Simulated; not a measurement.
CaIrO3, 10 atoms in the cell. Symmetry: Cmcm, No. 63, orthorhombic system. Conventional cell: a = 3.147 Å, b = 9.869 Å, c = 7.302 Å, α = 90.00°, β = 90.00°, γ = 90.00°. Around Ir (site symmetry 2/m) lie 6 O at 1.97 to 2.05 Å. Ca (site symmetry m2m) has 8 O at 2.33 to 2.51 Å as nearest neighbours. Around O (site symmetry m) lie 2 Ir at 2.05 Å. Around O (site symmetry m2m) lie 2 Ir at 1.97 Å. 

```yaml
Program: an electronic-structure code
Task: band structure
Functional: PBEsol
Potentials_or_basis: built-in PAW
Cutoff: "420 eV (not typed: the program's choice for these potentials)"
k_mesh: 9 × 9 × 4
Occupations: fermi-dirac, width 0.05 eV
Spin: no spin polarisation
Path: "[[\"G\", \"X\", \"S\", \"R\", \"A\", \"Z\", \"G\", \"Y\", \"X1\", \"A1\", \"T\", \"Y\"], [\"Z\", \"T\"]]"
Points_for_each_segment_of_the_path: 10
```

Potentials or basis: built-in PAW.

Run with:

```console
$ dft run input.yaml --threads 4 --pin off --max-ram 11264MiB --backend cpu --events-out ev --progress --plain --runs-dir out
```

Hardware: 4 threads of AMD EPYC 7R13 Processor (Zen 3) (shared host).

Q: How long does it take, and how much memory?

A: Wall time 18 s on 4 threads of AMD EPYC 7R13 Processor (Zen 3) (shared host), peak memory 1 GiB. Counts: scf iterations 8, plane waves 2201, k points 75, bands 70.
